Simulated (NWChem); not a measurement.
CsBr:

```
Cs Br
1.0
     0.00000    3.66104    3.66104
     3.66104    0.00000    3.66104
     3.66104    3.66104    0.00000
Cs Br
1 1
Direct
  0.00000 0.00000 0.00000
  0.50000 0.50000 0.50000
```

The cell comes from a database or a generator and needn't be the stable form of this composition.

- Program: NWChem 7.2.2
- Task: single point
- Functional: PBE
- Potentials or basis: NWChem's default library (pspw_default)
- Cutoff: 925 eV
- Density cutoff: 1850 eV
- k mesh: 5 × 5 × 5
- Occupations: fermi-dirac, width 0.05 eV
- Spin: no spin polarisation

On this cell: pressure 2.2 GPa; largest force zero by symmetry.

The same run follows on a disturbed copy (atoms moved at random, drawn with an rms of 0.05 Å):

```
Cs Br
1.0
     0.00000    3.66104    3.66104
     3.66104    0.00000    3.66104
     3.66104    3.66104    0.00000
Cs Br
1 1
Direct
  0.99649 0.00146 0.00411
  0.50050 0.49809 0.49898
```

Q: What changes?

A: The energy moves by +0.5 meV/atom; pressure 2.2 GPa; largest force 0.059 eV/Å.

Forces in eV/Å, atoms in the order of the input:
```
Cs  -0.059 -0.007  0.004
Br   0.059  0.007 -0.004
```

Caveats: the cutoff wasn't shown to be converged; potentials of this library can shift pressures by several GPa and gaps by up to half an eV, enough to turn an indirect gap into a direct one.

Time and hardware: two timed runs behind this (PBE single point) took 12 min of wall time each, on one thread of Arm Neoverse V2. Launch command: `nwchem csbr.nw > csbr.out`. The hosts were shared, so the times are rough.
